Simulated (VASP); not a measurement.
# Cr (P6_3/mmc) in VASP: further runs

The runs below take Cr through single point, with PBEsol.

All numbers are computed with VASP 6.6.1; they aren't measurements. Logs are shortened: lines on timing, memory, paths and dates and some standing lists are left out, and cuts for length are marked.

### 1 The crystal as given

The structure is hexagonal, space group P6_3/mmc (No. 194). The conventional cell has a = 2.714 Å, b = 2.714 Å, c = 4.410 Å, α = 90.00°, β = 90.00°, γ = 120.00°. Around Cr (site symmetry -6m2) lie 12 Cr at 2.71 Å.

This isn't the form of Cr at room conditions, which is bcc.

### 2 Single point, PBEsol, collinear spin, ferromagnetic start

INCAR reads:

```
SYSTEM = Cr
ADDGRID = .FALSE.
ALGO = Normal
EDIFF = 1E-6
ENCUT = 400
GGA = PS
ISIF = 2
ISMEAR = 1
ISPIN = 2
LASPH = .TRUE.
LCHARG = .FALSE.
LMAXMIX = 4
LORBIT = 11
LREAL = .FALSE.
LWAVE = .FALSE.
MAGMOM = 3 3
NELM = 100
PREC = Accurate
SIGMA = 0.1
```

KPOINTS reads:

```
k-points
0
G
  12 12 7
  0 0 0
```

POSCAR reads:

```
Cr
1.0
    2.7140000000      0.0000000000      0.0000000000
   -1.3570000000      2.3503929459      0.0000000000
    0.0000000000      0.0000000000      4.4100000000
Cr
2
Direct
    0.6666666667      0.3333333333      0.7500000000
    0.3333333333      0.6666666667      0.2500000000
```

Potentials or basis: VASP PAW PBE potentials, release 64 (Cr_pv).

Started as:

```
> cat potpaw_PBE.64/Cr_pv/POTCAR > POTCAR
> mpirun -np 1 vasp_std > vasp.out
```

OUTCAR:

```text
SYSTEM = Cr
   EDIFF = 1E-6
   ENCUT = 400
   GGA = PS
   ISIF = 2
   ISMEAR = 1
   ISPIN = 2
   LASPH = .TRUE.
   LORBIT = 11
   LREAL = .FALSE.
   NELM = 100
   PREC = Accurate

 Found     76 irreducible k-points:

 Following reciprocal coordinates:
            Coordinates               Weight
  0.000000  0.000000  0.000000      1.000000
  0.083333 -0.000000  0.000000      6.000000
  0.166667 -0.000000  0.000000      6.000000
  0.250000 -0.000000  0.000000      6.000000
  0.333333 -0.000000  0.000000      6.000000
  0.416667  0.000000  0.000000      6.000000
   k-points           NKPTS =     76   k-points in BZ     NKDIM =     76   number of bands    NBANDS=     19
   number of dos      NEDOS =    301   number of ions     NIONS =      2
   total plane-waves  NPLWV =   9720
   dimension x,y,z NGX =    18 NGY =   18 NGZ =   30
   dimension x,y,z NGXF=    36 NGYF=   36 NGZF=   60
   ions per type =               2
   NGX,Y,Z   is equivalent  to a cutoff of  11.03, 11.03, 11.31 a.u.
   NGXF,Y,Z  is equivalent  to a cutoff of  22.05, 22.05, 22.62 a.u.
 SYSTEM =  Cr
   PREC   = accura    normal or accurate (medium, high low for compatibility)
   ISTART =      0    job   : 0-new  1-cont  2-samecut
   ICHARG =      2    charge: 1-file 2-atom 10-const
   ISPIN  =      2    spin polarized calculation?
   LNONCOLLINEAR =      F non collinear calculations
   LSORBIT =      F    spin-orbit coupling
   LASPH  =      T    aspherical Exc in radial PAW
   ENCUT  =  400.0 eV  29.40 Ry    5.42 a.u.   4.43  4.43  7.19*2*pi/ulx,y,z
   NELM   =    100;   NELMIN=  2; NELMDL= -5     # of ELM steps
   EDIFF  = 0.1E-05   stopping-criterion for ELM
   LREAL  =      F    real-space projection
   EDIFFG = 0.1E-04   stopping-criterion for IOM
   NSW    =      0    number of steps for IOM
   IBRION =     -1    ionic relax: 0-MD 1-quasi-New 2-CG
   NFREE  =      0    steps in history (QN), initial steepest desc. (CG)
   ISIF   =      2    stress and relaxation
   ISYM   =      2    0-nonsym 1-usesym 2-fastsym
   POTIM  = 0.5000    time-step for ionic-motion
   TEBEG  =    0.0;   TEEND  =   0.0 temperature during run
   PSTRESS=    0.0 pullay stress
   NELECT =      24.0000    total number of electrons
   NUPDOWN=      -1.0000    fix difference up-down
   EMIN   =  10.00;   EMAX   =-10.00  energy-range for DOS
   EFERMI =   0.00;   METHOD = LEGACY
   ISMEAR =     1;   SIGMA  =   0.10  broadening in eV -4-tet -1-fermi 0-gaus
   EFERMI_NEDOS =   21; number of points for ismear=-14 and -15
   IALGO  =     38    algorithm
   IMIX   =      4    mixing-type and parameters
     AMIX     =   0.40;   BMIX     =  1.00
     AMIX_MAG =   1.60;   BMIX_MAG =  1.00
  volume/ion in A,a.u.               =      14.07        94.92
  Fermi-wavevector in a.u.,A,eV,Ry     =   1.552681  2.934142 32.801180  2.410819
  Thomas-Fermi vector in A             =   2.657021
   LORBIT       =     11    0 simple, 1 ext, 2 COOP (PROOUT), +10 PAW based schemes
   GGA     = PS    functional components
   LHFCALC =     F    Hartree Fock is set to
   AEXX    =    0.0000 exact exchange contribution
   IVDW    =     0    specifies the selected vdW correction
   LEPSILON=     F    determine dielectric tensor
   LRPA    =     F    only Hartree local field effects (RPA)
 spin polarized calculation
 Methfessel and Paxton  Order N= 1 SIGMA  =   0.10
  energy-cutoff  :      400.00
  volume of cell :       28.13
 maximum number of plane-waves:       537
 NGX is ok and might be reduce to    18
   NGX =  9   NGY =  9   NGZ = 15

 number of electron      24.0000004 magnetization       1.8692962

 Free energy of the ion-electron system (eV)
  ---------------------------------------------------
  ext. energy  EPLUGINS =         0.00000000
  ---------------------------------------------------
  free energy    TOTEN  =       -18.89807629 eV

  energy without entropy =      -18.89824843  energy(sigma->0) =      -18.89813367

 E-fermi :   8.1448     XC(G=0): -12.6918

 val. band max:        8.1416069903   @ k =   0.2500  -0.0000   0.0000
 cond. band min:       8.1452846405   @ k =   0.0000   0.0000   0.4286
 fundamental gap:      0.0036776502
 Fermi energy:         8.1447838238

 spin component 1

 k-point     1 :       0.0000    0.0000    0.0000
  band No.  band energies     occupation
      1     -35.1801      1.00000
      2     -34.8365      1.00000
      3     -34.8365      1.00000
      4     -34.7693      1.00000
      5     -34.7693      1.00000
      6     -34.6898      1.00000
[... 11 lines left out ...]
     18       9.5101     -0.00000
     19      14.9551      0.00000

 k-point     2 :       0.0833   -0.0000    0.0000
  band No.  band energies     occupation
      1     -35.1690      1.00000
      2     -34.8599      1.00000
      3     -34.8441      1.00000
      4     -34.7944      1.00000
      5     -34.7731      1.00000
      6     -34.6940      1.00000
[... 11 lines left out ...]
     18      10.3901      0.00000
     19      14.9557      0.00000

 k-point     3 :       0.1667   -0.0000    0.0000
  band No.  band energies     occupation
      1     -35.1377      1.00000
      2     -34.9261      1.00000
      3     -34.8644      1.00000
      4     -34.8618      1.00000
      5     -34.7840      1.00000
      6     -34.7064      1.00000
[... 11 lines left out ...]
     18      11.7696      0.00000
     19      14.9581      0.00000

 k-point     4 :       0.2500   -0.0000    0.0000
  band No.  band energies     occupation
      1     -35.0909      1.00000
      2     -35.0175      1.00000
      3     -34.9511      1.00000
      4     -34.8912      1.00000
      5     -34.7996      1.00000
      6     -34.7275      1.00000
[... 11 lines left out ...]
     18      13.3013      0.00000
     19      14.9634      0.00000

 k-point     5 :       0.3333   -0.0000    0.0000
  band No.  band energies     occupation
      1     -35.1098      1.00000
      2     -35.0387      1.00000
      3     -35.0365      1.00000
      4     -34.9176      1.00000
      5     -34.8157      1.00000
      6     -34.7568      1.00000
[... 11 lines left out ...]
     18      14.9209      0.00000
     19      14.9709      0.00000

 k-point     6 :       0.4167    0.0000    0.0000
  band No.  band energies     occupation
      1     -35.1773      1.00000
      2     -35.1011      1.00000
      3     -34.9860      1.00000
      4     -34.9362      1.00000
      5     -34.8275      1.00000
      6     -34.7887      1.00000
[... 11 lines left out ...]
     18      13.9713      0.00000
     19      14.9766      0.00000

 [... further k-points ...]

 spin component 2

 k-point     1 :       0.0000    0.0000    0.0000
  band No.  band energies     occupation
      1     -34.3824      1.00000
      2     -33.9532      1.00000
      3     -33.9532      1.00000
      4     -33.8848      1.00000
      5     -33.8848      1.00000
      6     -33.8816      1.00000
[... 11 lines left out ...]
     18      10.3900      0.00000
     19      15.9585      0.00000

 k-point     2 :       0.0833   -0.0000    0.0000
  band No.  band energies     occupation
      1     -34.3710      1.00000
      2     -33.9771      1.00000
      3     -33.9609      1.00000
      4     -33.9105      1.00000
      5     -33.8887      1.00000
      6     -33.8858      1.00000
[... 11 lines left out ...]
     18      11.1143      0.00000
     19      15.9584      0.00000

 k-point     3 :       0.1667   -0.0000    0.0000
  band No.  band energies     occupation
      1     -34.3390      1.00000
      2     -34.0450      1.00000
      3     -33.9817      1.00000
      4     -33.9795      1.00000
      5     -33.8997      1.00000
      6     -33.8985      1.00000
[... 11 lines left out ...]
     18      12.4179      0.00000
     19      15.9703      0.00000

 k-point     4 :       0.2500   -0.0000    0.0000
  band No.  band energies     occupation
      1     -34.2911      1.00000
      2     -34.1387      1.00000
      3     -34.0710      1.00000
      4     -34.0091      1.00000
      5     -33.9200      1.00000
      6     -33.9156      1.00000
[... 11 lines left out ...]
     18      13.9050      0.00000
     19      16.0169      0.00000

 k-point     5 :       0.3333   -0.0000    0.0000
  band No.  band energies     occupation
      1     -34.2354      1.00000
      2     -34.2334      1.00000
      3     -34.1605      1.00000
      4     -34.0360      1.00000
      5     -33.9499      1.00000
      6     -33.9320      1.00000
[... 11 lines left out ...]
     18      15.4865      0.00000
     19      15.9149      0.00000

 k-point     6 :       0.4167    0.0000    0.0000
  band No.  band energies     occupation
      1     -34.3025      1.00000
      2     -34.2243      1.00000
      3     -34.1838      1.00000
      4     -34.0550      1.00000
      5     -33.9824      1.00000
      6     -33.9440      1.00000
[... 11 lines left out ...]
     18      14.5249      0.00000
     19      16.1739      0.00000

 [... further k-points ...]

------------------------ aborting loop because EDIFF is reached ----------------------------------------

  FORCE on cell =-STRESS in cart. coord.  units (eV):
  Direction    XX          YY          ZZ          XY          YZ          ZX
  --------------------------------------------------------------------------------------
  -------------------------------------------------------------------------------------
  Total       -6.0087250     -6.0087250     -5.3394270      0.0000000      0.0000000     -0.0000000
  in kB     -342.2189104   -342.2189104   -304.0999337      0.0000000      0.0000000     -0.0000000
  external PRESSURE =    -329.5125848 kB  Pullay stress =       0.0000000 kB

 VOLUME and BASIS-vectors are now :
 -----------------------------------------------------------------------------
  energy-cutoff  :      400.00
  volume of cell :       28.13
      direct lattice vectors                 reciprocal lattice vectors
     2.714000000  0.000000000  0.000000000     0.368459838  0.212730387  0.000000000
    -1.357000000  2.350392946  0.000000000     0.000000000  0.425460773  0.000000000
     0.000000000  0.000000000  4.410000000     0.000000000  0.000000000  0.226757370

 POSITION                                       TOTAL-FORCE (eV/Angst)
 -----------------------------------------------------------------------------------
      1.35700      0.78346      3.30750        -0.000000     -0.000000      0.000000
     -0.00000      1.56693      1.10250         0.000000      0.000000      0.000000
 -----------------------------------------------------------------------------------
    total drift:                               -0.000000      0.000000     -0.000000

  FREE ENERGIE OF THE ION-ELECTRON SYSTEM (eV)
  ---------------------------------------------------
  free  energy   TOTEN  =       -18.8980762949 eV

  energy  without entropy=      -18.8982484326  energy(sigma->0) =      -18.89813367

 total charge

# of ion       s       p       d       tot
------------------------------------------
    1        0.376   6.282   4.055  10.713
    2        0.376   6.282   4.055  10.713
--------------------------------------------------
tot          0.752  12.564   8.109  21.425

 magnetization (x)

# of ion       s       p       d       tot
------------------------------------------
    1        0.001   0.025   0.837   0.863
    2        0.001   0.025   0.837   0.863
--------------------------------------------------
tot          0.002   0.050   1.674   1.726
```

Run time: 36 s. Hardware: 1 thread of Intel Xeon Platinum 8488C (Sapphire Rapids), shared host; peak memory 0.16 GiB.

These settings aren't checked as converged: the numbers below hold their error.

What came out:

```yaml
Free_energy: -18.8981 eV
Pressure: -33.0 GPa
Band_gap_on_the_k_mesh: none (metal or under the smearing width)
Net_moment: 1.87 μB per cell
Site_moments: Cr +0.86 μB
Valence_electrons_inside_the_program's_atomic_spheres: Cr 10.71
```

Caveat: the pressure on the cell as given is tens of GPa; the PAW data sets were made with another functional, which shifts forces and pressure a little.

### 3 Single point, PBEsol, collinear spin, ferromagnetic start

Changes to INCAR since step 2:

```diff
@@ -4,3 +4,3 @@
 EDIFF = 1E-6
-ENCUT = 400
+ENCUT = 600
 GGA = PS
```

KPOINTS reads:

```
k-points
0
G
  10 10 6
  0 0 0
```

POSCAR is that of step 2.

Potentials or basis: VASP PAW PBE potentials, release 64 (Cr_pv).

Started as:

```
> cat potpaw_PBE.64/Cr_pv/POTCAR > POTCAR
> mpirun -np 1 vasp_std > vasp.out
```

Run time: 45 s. Hardware: 1 thread of Intel Xeon Platinum 8488C (Sapphire Rapids), shared host; peak memory 0.2 GiB.

These settings aren't checked as converged: the numbers below hold their error.

Results:

```
Free energy                                           : -18.8995 eV
Pressure                                              : -32.4 GPa
Band gap on the k mesh                                : none (metal or under the smearing width)
Net moment                                            : 1.66 μB per cell
Site moments                                          : Cr +0.77 μB
Valence electrons inside the program's atomic spheres : Cr 10.71
```

Caveat: the pressure on the cell as given is tens of GPa; the PAW data sets were made with another functional, which shifts forces and pressure a little.

### 4 Single point, PBEsol, collinear spin, ferromagnetic start

Changes to INCAR since step 3:

```diff
@@ -4,3 +4,3 @@
 EDIFF = 1E-6
-ENCUT = 600
+ENCUT = 300
 GGA = PS
```

KPOINTS reads:

```
k-points
0
G
  15 15 8
  0 0 0
```

POSCAR is that of step 3.

Started as:

```
> cat potpaw_PBE.64/Cr_pv/POTCAR > POTCAR
> mpirun -np 1 vasp_std > vasp.out
```

It took 36 s on 1 thread of Intel Xeon Platinum 8488C (Sapphire Rapids), shared host; peak memory 0.16 GiB.

These settings aren't checked as converged: the numbers below hold their error.

What came out:

```
Free energy                                           : -18.9149 eV
Band gap on the k mesh                                : none (metal or under the smearing width)
Net moment                                            : 1.81 μB per cell
Site moments                                          : Cr +0.84 μB
Valence electrons inside the program's atomic spheres : Cr 10.71
```

Caveat: the cutoff is under 1.25 times the usual one of these potentials, so pressure, stress and relaxed cells hold a basis-set (Pulay) error; the pressure on the cell as given is tens of GPa; the PAW data sets were made with another functional, which shifts forces and pressure a little.
